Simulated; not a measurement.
# Relaxation of Cu$_{3}$Pt

Computed with an electronic-structure code, DFT PBEsol, scalar-relativistic, plane waves, PAW. Settings: 420 eV cutoff, 14×14×14 k-mesh, Gaussian smearing of 0.10 eV, no spin polarisation.

What was changed: uniaxial strain along c, with a, b and atoms relaxed: -6.0 %.

Spin–orbit coupling is left out, which can shift energies with elements as heavy as these.

Command:

```bash
dft run input.yaml --threads 1 --pin off --max-ram 2560MiB --backend cpu --events-out ev --progress --plain --runs-dir out
```

Input:

```yaml
crystal:
  lattice:
    - [3.7214944158, 0.0, 0.0]
    - [0.0, 3.7214944158, 0.0]
    - [0.0, 0.0, 3.4465071437]
  atoms:
    - { symbol: Cu, position: [0.0, 0.5, 0.5] }
    - { symbol: Cu, position: [0.5, 0.0, 0.5] }
    - { symbol: Cu, position: [0.5, 0.5, 0.0] }
    - { symbol: Pt, position: [0.0, 0.0, 0.0] }
basis:
  ecutwfc: 420
kpoints:
  mp_grid: { grid: [14, 14, 14] }
hamiltonian:
  xc: pbesol
scf:
  occupations: { method: gaussian, width: 0.1 }
output:
  forces: true
  stress: true
  eigenvalues: true
relax:
  adjacent_minimum: "off"
  f_tol: 0.008
  max_steps: 40
  cell: { stress_tol: 0.015, fix: [c, angles] }
```

F is the free energy. Steps run on the plane waves of an earlier cell, but the last one, and at times one on the way, on a freshly chosen basis, so a repeated geometry can differ a little in energy. The held parts of the cell keep their stress, so P needn't end at zero.

Steps:

```csv
step,F − F(1) (eV),largest force component (eV/Å),V (Å³/atom),P (GPa)
1,0.0000,0.000,11.933,7.22
2,-0.0202,0.000,12.163,3.03
3,-0.0217,0.000,12.249,1.56
4,-0.0217,0.000,12.255,1.47
5,-0.0225,0.000,12.255,1.45
6,-0.0225,0.000,12.254,1.47
7,-0.0225,0.000,12.254,1.47
```

Relaxed structure:

```yaml
crystal:
  lattice:
    - [3.77114, 0.00000, 0.00000]
    - [0.00000, 3.77114, 0.00000]
    - [0.00000, 0.00000, 3.44651]
  atoms:
    - { symbol: Cu, position: [0.00000, 0.50000, 0.50000] }
    - { symbol: Cu, position: [0.50000, 0.00000, 0.50000] }
    - { symbol: Cu, position: [0.50000, 0.50000, 0.00000] }
    - { symbol: Pt, position: [0.00000, 0.00000, 0.00000] }
```

Symmetry: P4/mmm, No. 123, tetragonal system. Conventional cell: a = 3.771 Å, b = 3.771 Å, c = 3.447 Å, α = 90.00°, β = 90.00°, γ = 90.00°. Around Cu (site symmetry mmm) lie 8 Cu at 2.55 to 2.67 Å and 4 Pt at 2.55 Å. Cu (site symmetry 4/mmm) has 8 Cu at 2.55 Å and 4 Pt at 2.67 Å as nearest neighbours. Around Pt (site symmetry 4/mmm) lie 12 Cu at 2.55 to 2.67 Å.

The run converged. It took 3.5 min on 1 thread of Arm Neoverse V2 (shared host), peak memory 0.71 GiB.